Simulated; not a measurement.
# TaSe2 (P-3m1): a series of runs

The runs below take TaSe2 through single point, with PBE.

Program: an electronic-structure code. These are calculated values, not measurements. Logs are shortened: lines on timing, memory, paths and dates and some standing lists are left out, and cuts for length are marked.

### Step 1. The crystal as given

It takes space group P-3m1 (No. 164, trigonal). Conventional cell: a = 3.510 Å, b = 3.510 Å, c = 6.600 Å, α = 90.00°, β = 90.00°, γ = 120.00°. Ta (site symmetry -3m) is surrounded by 6 Se at 2.60 Å. Se (site symmetry 3m) is surrounded by 3 Ta at 2.60 Å.

The cell is a database's computed one.

### Step 2. Single point, PBE

input.yaml reads:

```yaml
crystal:
  lattice:
    - [3.5098476785, 0.0, 0.0]
    - [-1.7549238393, 3.039617253, 0.0]
    - [0.0, 0.0, 6.59959885]
  atoms:
    - { symbol: Ta, position: [0.0, 0.0, 0.0] }
    - { symbol: Se, position: [0.3333333333, 0.6666666667, 0.24660727] }
    - { symbol: Se, position: [0.6666666667, 0.3333333333, 0.75339273] }
hamiltonian:
  xc: pbe
  pseudopotentials: { kind: paw }
kpoints:
  mp_grid: { grid: [9, 9, 4] }
scf:
  occupations: { method: gaussian, width: 0.026 }
output:
  forces: true
  stress: true
  eigenvalues: true
```

Potentials or basis: built-in PAW.

The run is started by

```
> dft run input.yaml --threads 2 --pin off --max-ram 5632MiB --backend cpu --events-out ev --progress --plain --runs-dir out
```

Standard output:

```text
Warning: RAYON_NUM_THREADS=2 ignored (pool sized by the plan → 2); use --threads N
Engine: dft, x86_64-unknown-linux-gnu
Pseudopotentials: kind: paw
Pseudopotential: Ta, paw, valence charge 13, recommended cutoff 420 eV (normal), Ta.paw
Pseudopotential: Se, paw, valence charge 16, recommended cutoff 420 eV (normal), Se.paw
Functional definition: PBE
  parameter kappa = 0.804
  parameter beta = 0.06672455060314922
  exchange = pbe_x(kappa = kappa, mu = beta*pi^2/3)
  correlation = pbe_c(beta = beta)
Crystal: 3 atoms, lattice volume = 70.408 Å³
Basis set: ecut = 420 eV, 1349 PW (Γ), exchange–correlation on 48×48×90 points (8 copies of the dense FFT grid, shifted against one another)
Bands: 27, of which v1, the nominal top of the filled ones, is band 23 counted from 1 (22 counted from 0)
Symmetry: 12 space group operations
Space group: P-3m1 (ITA 164), of the structure as read, at distance tolerance 4.1e-5 Å
k-points: 43 of 324
Non-local potential: Ta, projectors of the file, l = 0: 3, l = 1: 2, l = 2: 2, l = 3: 1
Non-local potential: Se, projectors of the file, l = 0: 2, l = 1: 2, l = 2: 3, l = 3: 1
PAW form: soft (Blöchl's): semilocal exchange-correlation on the pseudo side does not see the compensation charge
PAW one-centre angular grid: Ta, 590 points (default); XC on 64 Gauss nodes
PAW one-centre angular grid: Se, 590 points (default); XC on 64 Gauss nodes
Initial density: superposition of atomic densities (neutral atoms: chi_scale 0, normalization atom), corrected by the library's trained network
Initial wavefunctions: pseudopotential atomic-orbital guess
Functional: x = pbe(κ = 0.804, μ = 0.2195149727645171), c = pbe(β = 0.06672455060314922)
SCF iter   1: F=—  HF=-20872.781543 eV  |F-HF|=—  |Δ(HF+E_count)|=         —  Δρ=2.22e-3  dr2=3.62e-3  ethr=1.77e-3  ⟨swp⟩=6.2  Hψ=4900  notcnv=0
preconditioner: auto → LDOS  [metal: Δε(μ)=0.020 eV  Ē_g=8.246 eV  σ=0.026 eV  W_gap=0.41  n_scr=22 (ndim 8)  ℏωp=18.2 eV  f_vac=0.097  D(μ)=4.14/eV (n_scr^D=36)  β→1.0]
SCF iter   2: F=—  HF=-20872.781972 eV  |F-HF|=—  |Δ(HF+E_count)|=   4.29e-4  Δρ=7.48e-4  dr2=2.36e-4  ethr=8.04e-6  ⟨swp⟩=2.0  Hψ=2593  notcnv=0  defer=18
SCF iter   3: F=—  HF=-20872.781983 eV  |F-HF|=—  |Δ(HF+E_count)|=   1.10e-5  Δρ=2.11e-4  dr2=6.44e-5  ethr=5.25e-7  ⟨swp⟩=2.0  Hψ=2113  notcnv=0  defer=18
SCF iter   4: F=—  HF=-20872.781972 eV  |F-HF|=—  |Δ(HF+E_count)|=   1.10e-5  Δρ=9.56e-5  dr2=1.33e-5  ethr=1.43e-7  ⟨swp⟩=1.3  Hψ=1175  notcnv=0  defer=18
SCF iter   5: F=—  HF=-20872.781971 eV  |F-HF|=—  |Δ(HF+E_count)|=   8.90e-7  Δρ=3.77e-5  dr2=2.73e-6  ethr=2.95e-8  ⟨swp⟩=2.1  Hψ=2029  notcnv=0  defer=18
SCF iter   6: F=—  HF=-20872.781970 eV  |F-HF|=—  |Δ(HF+E_count)|=   7.92e-7  Δρ=1.01e-5  dr2=1.67e-7  ethr=6.06e-9  ⟨swp⟩=2.0  Hψ=2060  notcnv=0  defer=18
SCF iter   7: F=-20872.781970 eV  HF=-20872.781970 eV  |F-HF|=2.36e-9  |Δ(HF+E_count)|=   1.15e-8  Δρ=2.85e-6  dr2=7.02e-9  ethr=2.22e-10  ⟨swp⟩=5.4  Hψ=3848  notcnv=0
SCF 1 converged in 7 iterations: F = -20872.781970 eV  dr2 = 7.02e-9
SCF converged after 7 iterations
Free energy (F): -20872.781970 eV
Harris-Foulkes:  -20872.781970 eV  (|F-HF|=2.36e-9)
Internal energy: -20872.780573 eV  (E = F + TS)
E sigma→0 (E₀):  -20872.781271 eV
Entropy (-TS):   -0.001397 eV (-0.466 meV/atom)
Fermi energy:    10.710657 eV
--- Per-component energies (eV) ---
  E_band       = -919.561389
  E_kinetic    = 602.812979
  E_local      = -5997.622482  (includes V_loc(G=0)·N_el)
  E_nonlocal   = -1177.450032
  E_hartree    = 2864.181765
  E_xc         = -427.285100
  E_vxc        = -400.933410  (∫ρ·V_xc dr)
  E_paw        = -12218.929718  (= ΣΔE_a)
  E_vpaw       = 325.269215  (= ΣTr[D̂ρ^β])
  E_aug_tail   = -0.000995  (compensation charges beyond the density's cutoff)
  E_ewald      = -4518.486989
  E_smearing   = -0.001397  (= −TS)
  E_closure    = 0.000000  (closes the sum)
  Σ components = -20872.781970   (vs F -20872.781970, Δ=0.00e0)
--- Forces (eV/Å), atoms counted from 1 ---
  atom   1  Ta     0.00000000    -0.00000000     0.00000000
  atom   2  Se     0.00000000     0.00000000     0.31134074
  atom   3  Se     0.00000000    -0.00000000    -0.31134074
  max |Σ_I F_I| component: 5.78e-19 eV/Å
--- Stress (GPa, compression-positive) ---
        0.520318      -0.000000       0.000000
       -0.000000       0.520318       0.000000
        0.000000       0.000000       2.688414
  P = ⅓ Tr σ = 1.2430 GPa (12.430 kbar)
--- Band table (eV; the first three rows and the last of 43) ---
  k-point 0: bands = ["-58.0990", "-37.0637", "-37.0637", "-37.0633", "-37.0633", "-37.0538", "-37.0538", "-37.0534", "-37.0534", "-37.0479", "-37.0475", "-24.5631", "-24.5631", "-24.5240", "-3.9360", "-2.5787", "4.3767", "7.4880", "7.4880", "9.4021", "10.5817", "10.5817", "10.6792", "10.8719", "10.8719", "14.5985", "14.5985"]
  k-point 1: bands = ["-58.0990", "-37.0638", "-37.0638", "-37.0633", "-37.0633", "-37.0537", "-37.0537", "-37.0534", "-37.0534", "-37.0479", "-37.0476", "-24.5632", "-24.5632", "-24.5240", "-3.8640", "-2.7012", "4.7302", "7.4974", "7.4974", "8.4008", "10.5355", "10.5355", "10.8671", "10.8671", "11.1896", "14.7086", "14.7086"]
  k-point 2: bands = ["-58.0990", "-37.0638", "-37.0638", "-37.0632", "-37.0632", "-37.0537", "-37.0537", "-37.0534", "-37.0534", "-37.0478", "-37.0476", "-24.5632", "-24.5632", "-24.5240", "-3.7757", "-2.8381", "5.2148", "7.5069", "7.5069", "7.5470", "10.4906", "10.4906", "10.8621", "10.8621", "11.4210", "14.8216", "14.8216"]
  k-point 42: bands = ["-58.0919", "-37.0635", "-37.0626", "-37.0626", "-37.0622", "-37.0539", "-37.0539", "-37.0535", "-37.0535", "-37.0466", "-37.0466", "-24.6839", "-24.6839", "-24.4819", "-2.1316", "-2.1316", "5.6386", "5.8191", "5.8191", "7.2516", "7.4875", "7.4875", "11.9754", "11.9784", "11.9784", "15.1763", "15.1763"]
```

It took 2.3 s on 2 threads of Intel Xeon Platinum 8175M at 2.50GHz (Skylake/Cascade Lake), shared host; peak memory 0.45 GiB.

Results:

* Free energy: -20872.7820 eV
* Pressure: 1.2 GPa
* Largest force: 0.311 eV/Å
* Band gap on the k mesh: none (metal or under the smearing width)

Forces in eV/Å, atoms in the order of the input:
```
Ta   0.000  0.000  0.000
Se   0.000  0.000  0.311
Se   0.000  0.000 -0.311
```

Caveat: this functional lacks dispersion, which binds the layers, so the pressure and a relaxed spacing across them are unreliable. Spin-orbit coupling is left out, which matters for the levels of Ta.

### Step 3. Single point, PBE

input.yaml, as its differences from that of step 2:

```diff
@@ -15,3 +15,3 @@
 scf:
-  occupations: { method: gaussian, width: 0.026 }
+  occupations: { method: gaussian, width: 0.027 }
 output:
```

Potentials or basis: built-in PAW.

The run is started by

```
> dft run input.yaml --threads 2 --pin off --max-ram 5632MiB --backend cpu --events-out ev --progress --plain --runs-dir out
```

Run time: 2.3 s. Hardware: 2 threads of Intel Xeon Platinum 8175M at 2.50GHz (Skylake/Cascade Lake), shared host; peak memory 0.45 GiB.

The run converged. Its results:

* Free energy: -20872.7820 eV
* Pressure: 1.2 GPa
* Largest force: 0.311 eV/Å
* Band gap on the k mesh: none (metal or under the smearing width)

Forces in eV/Å, atoms in the order of the input:
```
Ta   0.000  0.000  0.000
Se   0.000  0.000  0.311
Se   0.000  0.000 -0.311
```

Stress tensor (GPa, compression positive):
```
0.52 0.00 0.00
0.00 0.52 0.00
0.00 0.00 2.69
```

Levels at points of the mesh, in eV from the Fermi level:
| k point | band 21 | band 22 | band 23 | band 24 | band 25 | band 26 |
| --- | --- | --- | --- | --- | --- | --- |
| (0.00, 0.00, 0.00) | -0.13 | -0.13 | -0.03 | 0.16 | 0.16 | 3.89 |
| (0.00, 0.00, -0.50) | -0.22 | -0.22 | 0.15 | 0.15 | 0.71 | 4.11 |

Caveat: this functional lacks dispersion, which binds the layers, so the pressure and a relaxed spacing across them are unreliable.
